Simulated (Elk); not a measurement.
# HfCo: computed DOS

Space group Pm-3m (No. 221). a = 3.163 Å, b = 3.163 Å, c = 3.163 Å, α = 90.00°, β = 90.00°, γ = 90.00°
| atom | site | symmetry | x | y | z |
| --- | --- | --- | --- | --- | --- |
| Hf | 1a | m-3m | 0.0000 | 0.0000 | 0.0000 |
| Co | 1b | m-3m | 0.5000 | 0.5000 | 0.5000 |

The runs use the primitive cell with vectors (3.163, 0.000, 0.000), (0.000, 3.163, 0.000), (0.000, 0.000, 3.163) Å, to which the k mesh refers.

The cell is the one relaxed in the Materials Project (mp-2027), not relaxed further here; entries there can be hypothetical.

Runs of this kind can end on a higher state of the open shell or of the magnetic order, so this needn't be the ground state of the method.

Spin–orbit coupling is left out, though it moves levels of the heavy atoms by tenths of an eV or more.

Level of theory: DFT, PBE, all-electron APW+lo, Dirac cores, scalar-relativistic bands (Elk 11.2.3 with local patches).

Numerical set-up: a Γ-centred 9×9×9 k mesh, Fermi–Dirac smearing of 0.0816 eV, R·Kmax = 8 on the mean sphere radius, lmax = 10, spin-polarised from start moments Co2 down, ending with a cell moment of -0.79 μB; no run of a second program bears this one out, and levels, gaps and moments can depend on Elk's basis and start.

States per eV and cell, averaged over 0.6 eV, from -5.5 to 3.5 eV, with energies (bin centres) from the Fermi level; empty bins are left out. The partial columns, the largest 3 alone, are parts inside the muffin-tin spheres by angular momentum, or the part between the spheres (interstitial), summed over atoms of an element and both spins.

| E (eV) | spin-up | spin-down | Co d | interstitial | Hf d |
| --- | --- | --- | --- | --- | --- |
| -5.3 | 0.21 | 0.22 | 0.02 | 0.22 | 0.02 |
| -4.8 | 0.39 | 0.50 | 0.10 | 0.42 | 0.10 |
| -4.2 | 0.49 | 0.61 | 0.22 | 0.45 | 0.18 |
| -3.6 | 0.73 | 1.43 | 0.84 | 0.70 | 0.32 |
| -3.0 | 1.13 | 1.34 | 1.26 | 0.66 | 0.34 |
| -2.4 | 1.26 | 2.48 | 2.44 | 0.69 | 0.45 |
| -1.9 | 2.75 | 2.97 | 4.12 | 0.88 | 0.47 |
| -1.3 | 2.56 | 0.61 | 2.25 | 0.51 | 0.21 |
| -0.7 | 0.43 | 0.79 | 0.66 | 0.27 | 0.14 |
| -0.1 | 0.49 | 0.88 | 0.63 | 0.30 | 0.30 |
| 0.5 | 1.50 | 1.23 | 1.26 | 0.54 | 0.72 |
| 1.0 | 1.35 | 0.56 | 0.73 | 0.41 | 0.61 |
| 1.6 | 1.11 | 0.89 | 0.41 | 0.48 | 0.94 |
| 2.2 | 0.63 | 0.59 | 0.17 | 0.29 | 0.66 |
| 2.8 | 0.70 | 0.71 | 0.17 | 0.32 | 0.78 |
| 3.3 | 0.55 | 0.56 | 0.18 | 0.24 | 0.59 |

(1) Which of the resolved shells contributes most within 0.3 eV of the Fermi level?

(2) Where is the centre of the filled Co d states between -15 eV and the top of the filled states?

## Answers

(1) Co d, with 50 % of all states there; Hf d follows with 22 %.

(2) -2.08 eV from the Fermi level.

The Elk run behind this (2 atoms in its input) needed 3.2 min of wall time on one thread (processor not recorded).
